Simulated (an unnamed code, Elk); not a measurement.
**Do Elk and the unnamed code agree on Pb (P6_3/mmc)?**

```yaml
crystal:
  lattice:
    - [3.48000, 0.00000, 0.00000]
    - [-1.74000, 3.01377, 0.00000]
    - [0.00000, 0.00000, 5.59000]
  atoms:
    - { symbol: Pb, position: [0.33333, 0.66667, 0.25000] }
    - { symbol: Pb, position: [0.66667, 0.33333, 0.75000] }
```

Cell and positions are as listed in the database, not relaxed. Both programs use PBEsol, scalar-relativistic bands, a 10×10×6 mesh for the density and a 16×16×8 mesh for the levels. Elk 11.2.3 with local patches: APW+lo, RKmax 7.5, extra and conduction local orbitals on the fine mesh. The unnamed code: LAPW with a basis error target of 1 meV/atom.

**Question.** How do the interband spectra along x compare, as means of ε₂ over windows of 3 eV (independent particles; Gaussian lines of σ = 0.15 eV in the unnamed code, Lorentzian lines of half width 0.14 eV in Elk)?

**Answer.** 

```csv
window (eV),Elk,unnamed code,unnamed code/Elk
3 to 6,4.65,4.29,0.92
6 to 9,1.03,0.94,0.92
9 to 12,0.71,0.69,0.97
12 to 15,0.33,0.31,0.93
15 to 18,0.37,0.34,0.93
18 to 21,0.61,0.61,1.00
21 to 24,0.44,0.45,1.02
```

Lorentzian tails move some weight between windows, most of all next to a gap or a strong peak.

Caveats: no spin-orbit coupling on heavy atoms; these sums move with the mesh, by several per cent and more for small sheets; Fermi surface not resolved by the mesh.

Wall times with 2 atoms in the input: PBEsol band structure in the unnamed code, 1.8 min on one thread of Intel Xeon 6975P-C (Granite Rapids). The hosts were shared, and the unnamed code was a development build.
